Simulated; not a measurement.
Method: DFT PBE, scalar-relativistic, plane waves, PAW. All cells share a 420 eV cutoff and Γ-centred k meshes spaced at most about 0.3 Å⁻¹ (2π included). No spin polarisation.

All energies are static (0 K, no zero-point motion).

Compare these two cells of MgO, each relaxed at this level.

A.

```xyz
2
Lattice="0.0000 2.1267 2.1267 2.1267 0.0000 2.1267 2.1267 2.1267 0.0000" Properties=species:S:1:pos:R:3 pbc="T T T"
Mg    0.0000    0.0000    0.0000
O     2.1267    2.1267    2.1267
```

B.

```xyz
2
Lattice="0.0000 2.3062 2.3062 2.3062 0.0000 2.3062 2.3062 2.3062 0.0000" Properties=species:S:1:pos:R:3 pbc="T T T"
Mg    2.3062    2.3062    2.3062
O     3.4592    3.4592    3.4592
```

Task: Which would you expect to be lower, and how large is the difference?

Result: A is lower, by 101 meV/atom. A has the rock salt type, space group Fm-3m (No. 225), 9.6 Å³/atom and a gap of 4.46 eV on its mesh; B has the zinc blende type, space group F-43m (No. 216), 12.3 Å³/atom and a gap of 3.48 eV. Counting O atoms around Mg (those within 1.25 times the shortest such distance or 1.15 times the sum of covalent radii), A has Mg 6 and B has Mg 4. The denser one is the lower, and pressure would at first widen the difference. Origin: A, reached from a Materials Project cell, among other starts; B, invented. Shaken at random and relaxed again, A came back. Shaken at random and relaxed again, B came back. Checks on A: no imaginary mode on a 4×4×4 q mesh. Checks on B: no imaginary mode on a 4×4×4 q mesh.

Kohn–Sham gaps at this level usually fall short of measured ones.
